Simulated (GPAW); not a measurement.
Runs of GPAW 26.7.0 on TePd. Symmetry: P6_3/mmc, No. 194, hexagonal system. Conventional cell: a = 4.152 Å, b = 4.152 Å, c = 5.672 Å, α = 90.00°, β = 90.00°, γ = 120.00°. Te (site symmetry -6m2) has 6 Pd at 2.79 Å as nearest neighbours. Around Pd (site symmetry -3m) lie 6 Te at 2.79 Å and 2 Pd at 2.84 Å. 

```csv
task,level,cell,k mesh,optimizer,fmax,max steps,convergence,mesh quality,gap on the mesh (eV),pressure (GPa),relaxed volume (Å³/atom)
relaxation of cell and atoms,PBEsol+D3,relaxed,5 × 5 × 3,BFGS,0.02 eV/Å,60,density=1e-05 forces=0.0001,coarse,none,0.0,20.42
relaxation of cell and atoms,PBEsol,relaxed,5 × 5 × 3,BFGS,0.02 eV/Å,60,density=1e-05 forces=0.0001,coarse,none,0.0,20.93
relaxation of cell and atoms,PBEsol+D3(BJ)+ATM,relaxed,5 × 5 × 3,BFGS,0.02 eV/Å,60,density=1e-05 forces=0.0001,coarse,none,0.0,20.33
relaxation of cell and atoms,PBEsol+D4,relaxed,5 × 5 × 3,BFGS,0.02 eV/Å,60,density=1e-05 forces=0.0001,coarse,none,-0.1,(a)
```

Alike in all rows: potentials or basis PAW data sets generated in the run's folder for this functional, pw; no spin polarisation; cutoff (eV) 600; smearing fermi-dirac 0.05 eV.

Problem. Estimate the missing entries.

Solution. (a) 20.55.

Caveats: all runs use coarse meshes; the real-space grid changes only in steps as the cell moves; pairwise dispersion overbinds metals, which lowers pressure and volume (some runs).

A k mesh can miss the band edges, and the runs leave out spin-orbit coupling on Pd, Te.

A gap of «none» marks a metal or a gap under the smearing width.

Time and hardware: 4 timed runs behind this (inputs of 4 atoms) needed 3.3 to 11 min of wall time each, on one thread of Intel Xeon at 2.5 GHz (Skylake/Cascade Lake). For example: PBEsol cell relaxation, 3.3 min; PBEsol+D3 cell relaxation, 5.5 min; PBEsol+D4 cell relaxation, 11 min. The times give a sense of scale, and aren't a controlled comparison. The hosts were shared, so the times are rough.
